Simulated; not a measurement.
Runs of the program on MgSe. Symmetry: Fm-3m, No. 225, cubic system. Conventional cell: a = 5.451 Å, b = 5.451 Å, c = 5.451 Å, α = 90.00°, β = 90.00°, γ = 90.00°. Around Se (site symmetry m-3m) lie 6 Mg at 2.73 Å. Around Mg (site symmetry m-3m) lie 6 Se at 2.73 Å.

```csv
task,level,cell,k mesh,smearing,atoms under strain,gap on the mesh (eV),pressure (GPa),relaxed volume (Å³/atom)
relaxation of cell and atoms,BLYP+D4,relaxed,8 × 8 × 8,fermi-dirac 0.05 eV,-,1.89,0.0,20.18
elastic constants,LDA,as given,6 × 6 × 6,fixed,relaxed,1.66,-2.1,-
relaxation of cell and atoms,revPBE+D3(BJ),relaxed,8 × 8 × 8,fermi-dirac 0.05 eV,-,2.00,0.0,19.55
phonons,LDA,as given,6 × 6 × 6,fixed,-,1.66,-,-
relaxation of cell and atoms,RPBE+D4,relaxed,8 × 8 × 8,fermi-dirac 0.05 eV,-,(c),0.0,(b)
relaxation of cell and atoms,revPBE+D4,relaxed,8 × 8 × 8,fermi-dirac 0.05 eV,-,1.96,0.0,(a)
relaxation of cell and atoms,BLYP+D3(BJ),relaxed,8 × 8 × 8,fermi-dirac 0.05 eV,-,1.95,0.0,19.54
```

Alike in all rows: potentials or basis built-in PAW; no spin polarisation; cutoff (eV) 420.

Question: Fill in the values left out.

Answer: (a) 19.99; (b) 19.87; (c) 1.99.

Caveats: the PAW data sets come from PBE, with cores solved anew for the run's functional, which leaves a small shift of forces and pressure; the plane-wave basis is chosen anew once the cell has moved, so the energies of steps on either side of that aren't comparable (some runs).

A k mesh can miss the band edges, and the runs leave out spin-orbit coupling on Se.

Runs at the PBE level aren't shown here.

Wall times: BLYP+D3(BJ) cell relaxation (2 atoms), 1.1 s; revPBE+D3(BJ) cell relaxation (2 atoms), 1.2 s; revPBE+D4 cell relaxation (2 atoms), 1.2 s; LDA elastic-constant run (2 atoms), 1.2 s; RPBE+D4 cell relaxation (2 atoms), 1.2 s; BLYP+D4 cell relaxation (2 atoms), 1.2 s; LDA phonon run, 4.8 s. They ran on 2 threads of AMD EPYC 9R45 (Zen 5). This isn't a like-for-like benchmark. The hosts were shared with other jobs. The program was a development build.
